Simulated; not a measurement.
Ca2MgN2:

```xyz
5
Lattice="3.1055 -1.7987 0.0000 3.1055 1.7987 0.0000 -0.0119 0.0000 8.2310" Properties=species:S:1:pos:R:3 pbc="T T T"
Ca    2.0641    0.0000    5.9628
Ca    4.1350    0.0000    2.2681
Mg    0.0000    0.0000    0.0000
N     2.0615    0.0000    1.3034
N     4.1376    0.0000    6.9276
```

The cell comes from a database or a generator and needn't be the stable form of this composition.

```yaml
Program: an electronic-structure code
Task: single point
Functional: PBE
Potentials_or_basis: built-in PAW
Cutoff: "420 eV (not typed: the program's choice for these potentials)"
k_mesh: 9 × 9 × 4
Occupations: fermi-dirac, width 0.05 eV
Spin: no spin polarisation
```

On this cell: pressure -0.3 GPa; largest force 0.082 eV/Å; band gap on the k mesh none (metal or under the smearing width).

The same run follows on a disturbed copy (atoms moved at random, drawn with an rms of 0.05 Å):

```
Ca Mg N
1.0
     3.10553   -1.79874    0.00000
     3.10553    1.79874    0.00000
    -0.01191    0.00000    8.23097
Ca Mg N
2 1 2
Cartesian
  2.0689 -0.0016 5.9031
  4.1223 -0.0223 2.2872
  -0.0361 -0.0220 0.0143
  2.0801 -0.0327 1.2899
  4.1016 -0.0134 6.9476
```

Problem. What does the disturbed cell give?

Solution. The energy (extrapolated to zero smearing) moves by +8.4 meV/atom; pressure -1.4 GPa; largest force 0.655 eV/Å; band gap on the k mesh none (metal or under the smearing width).

Forces in eV/Å, atoms in the order of the input:
```
Ca  -0.221 -0.068  0.613
Ca   0.149 -0.052 -0.257
Mg   0.057  0.011 -0.220
N   -0.195  0.064  0.277
N    0.209  0.045 -0.413
```

Stress tensor (GPa, compression positive):
```
-0.88  0.12  0.55
 0.12 -2.17  0.08
 0.55  0.08 -1.15
```

Time and hardware: of two timed runs behind this (PBE single point; inputs of 5 atoms), the shorter took 11 s of wall time and the longer 38 s, on 2 threads of Intel Xeon at 2.5 GHz (Skylake/Cascade Lake). Launch command: `dft run input.yaml --threads 2 --pin off --max-ram 5120MiB --backend cpu --events-out ev --progress --plain --runs-dir out`. The hosts were shared, and the program was a development build.
